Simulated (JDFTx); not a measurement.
The system is AgI.

```xyz
2
Lattice="0.0000 3.2365 3.2365 3.2365 0.0000 3.2365 3.2365 3.2365 0.0000" Properties=species:S:1:pos:R:3 pbc="T T T"
I     4.8548    4.8548    4.8548
Ag    0.0000    0.0000    0.0000
```

Measurements of this composition are mostly on another form, of space group No. 229.

Program: JDFTx 1.7.0 (patched build). Alike in all runs: task single point; no spin polarisation; cell as given; smearing fermi-dirac 0.05 eV.

**Question.** Order these runs on this cell by their pressure, lowest first.
A. level HSE06; potentials or basis PseudoDojo-SR-PBE-0.5-standard with smoothed tails; k mesh 2 × 2 × 2; cutoff (eV) 1116; SCF threshold on the energy 1e-07 Ha; mesh quality coarse
B. level PBEsol; potentials or basis PseudoDojo-SR-PBEsol-0.4.1-standard with smoothed tails; k mesh 7 × 7 × 7; cutoff (eV) 1116; SCF threshold on the energy 1e-09 Ha; mesh quality not flagged
C. level LDA; potentials or basis PseudoDojo-SR-LDA-0.4.1-standard with smoothed tails; k mesh 7 × 7 × 7; cutoff (eV) 1170; SCF threshold on the energy 1e-09 Ha; mesh quality not flagged

**Answer.** C (-1.9 GPa), B (-0.3 GPa), A (5.2 GPa).

Caveats: some runs use coarse meshes; this program's HSE differs a little from the usual definition (some runs); the hybrid runs on potentials with a model core (some runs); the potentials were made for another functional, which shifts forces and pressure (some runs).

Wall-clock times with 2 atoms in the input: LDA single point, 64 s on one thread of Intel Xeon 6975P-C (Granite Rapids); PBEsol single point, 1.9 min on one thread of Arm Neoverse V2; HSE06 single point, 13 min on one thread of Intel Xeon 6975P-C (Granite Rapids). Launch command: `jdftx -c 1 -i AgI.in -o AgI.out`. Each time covers all that its run computed. The hosts were shared, so the times are rough.
